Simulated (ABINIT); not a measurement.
Cs:

```
CELL_PARAMETERS angstrom
0.00000 3.94834 3.94834
3.94834 0.00000 3.94834
3.94834 3.94834 0.00000
ATOMIC_POSITIONS crystal
Cs 0.00000 0.00000 0.00000
```

This isn't the form of Cs at room conditions, which is bcc.

* Program: ABINIT 10.8.3 (patched build)
* Task: single point
* Functional: PBE
* Potentials or basis: JTH PAW PBE v2.0
* Cutoff: 544 eV
* k mesh: 6 × 6 × 6
* Occupations: fermi-dirac, width 0.05 eV
* Spin: no spin polarisation

On this cell: pressure -0.2 GPa; band gap on the k mesh none (metal or under the smearing width).

The same run follows on a disturbed copy (cell strained at random at fixed volume):

```
Cs
1.0
    -0.08302    3.90916    3.94833
     3.89277   -0.06126    3.92656
     3.90271    3.89733   -0.07120
Cs
1
Direct
  0.00376 0.01010 0.99593
```

Task: What changes?

Result: The energy (extrapolated to zero smearing) moves by +0.4 meV/atom; pressure -0.2 GPa; band gap on the k mesh none (metal or under the smearing width).

Run times: of two timed runs behind this (PBE single point), the shorter took 14 s of wall time and the longer 91 s, on one thread of Arm Neoverse V1. Launch command: `abinit run.abi > log 2>&1`. The hosts were shared with other jobs, which can slow a run.
